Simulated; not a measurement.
Set up this calculation, as the native input.

```yaml
Task: single point
Functional: PBE
Potentials_or_basis: built-in PAW
Cutoff: "420 eV (not typed: the program's choice for these potentials)"
k_mesh: 9 × 9 × 3
Occupations: fermi-dirac, width 0.05 eV
Spin: no spin polarisation
```

Sc2CCl2:

```
Sc Cl C
1.0
     3.44393    0.00000    0.00000
    -1.72196    2.98253    0.00000
     0.00000    0.00000   10.07122
Sc Cl C
2 2 1
Direct
  0.34393 0.66597 0.38005
  0.66409 0.32422 0.62382
  0.34387 0.65694 0.78455
  0.65323 0.33617 0.21414
  0.98554 0.99572 0.49875
```

The cell comes from a database or a generator and needn't be the stable form of this composition.

The cell isn't the ideal one: atoms moved at random, drawn with an rms of 0.05 Å.

These files were run (other wordings do the same):

input.yaml

```yaml
crystal:
  lattice:
    - [3.4439292923, 0.0, 0.0]
    - [-1.7219646462, 2.982530256, 0.0]
    - [0.0, 0.0, 10.07121589]
  atoms:
    - { symbol: Sc, position: [0.343929, 0.665974, 0.380052] }
    - { symbol: Sc, position: [0.66409, 0.324225, 0.623818] }
    - { symbol: Cl, position: [0.343869, 0.656941, 0.784547] }
    - { symbol: Cl, position: [0.653233, 0.336169, 0.214139] }
    - { symbol: C, position: [-0.014456, -0.004279, 0.498754] }
hamiltonian:
  xc: pbe
  pseudopotentials: { kind: paw }
kpoints:
  mp_grid: { grid: [9, 9, 3] }
scf:
  occupations: { method: fermi_dirac, width: 0.05 }
output:
  forces: true
  stress: true
  eigenvalues: true
```

Potentials or basis: built-in PAW.

Launch:

```sh
$ dft run input.yaml --threads 2 --pin off --max-ram 5120MiB --backend cpu --events-out ev --progress --plain --runs-dir out
```

Results of the run:

- Pressure: 1.0 GPa
- Largest force: 0.534 eV/Å
- Band gap on the k mesh: 0.89 eV, indirect (least direct gap 1.21 eV)

Caveat: odd divisions of the mesh miss points on the zone boundary, where band edges often lie, so the gap on the mesh can be too wide.

Wall time 12 s on 2 threads of Arm Neoverse V2, with other jobs on the host, peak memory 0.51 GiB.
